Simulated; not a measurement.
**NbB2: the effect of functional**

The system is NbB2.

```xyz
3
Lattice="3.0860 0.0000 0.0000 -1.5430 2.6726 0.0000 0.0000 0.0000 3.3060" Properties=species:S:1:pos:R:3 pbc="T T T"
Nb    0.0000    0.0000    0.0000
B     1.5430    0.8909    1.6530
B     0.0000    1.7817    1.6530
```

Alike in all runs:

```yaml
Program: an electronic-structure code
Task: band structure
Potentials_or_basis: all-electron LAPW, scalar-relativistic
Basis_error_allowed: 0.002 eV/atom
k_mesh: 10 × 10 × 8
Occupations: fermi-dirac, width 0.05 eV
Spin: no spin polarisation
```

```tsv
functional	cutoff	pressure (GPa)
PBEsol	271 eV (chosen from the basis error)	?
LDA	274 eV (chosen from the basis error)	-5.1
r2SCAN	271 eV (chosen from the basis error)	4.8
```

What does the run with functional PBEsol give?

Pressure 0.4 GPa.

Wall times with 3 atoms in the input: PBEsol band structure, 18 s; LDA band structure, 20 s; r2SCAN band structure, 22 s. They ran on 2 threads of AMD EPYC 7571. This isn't a like-for-like benchmark. The hosts were shared, and the program was a development build.
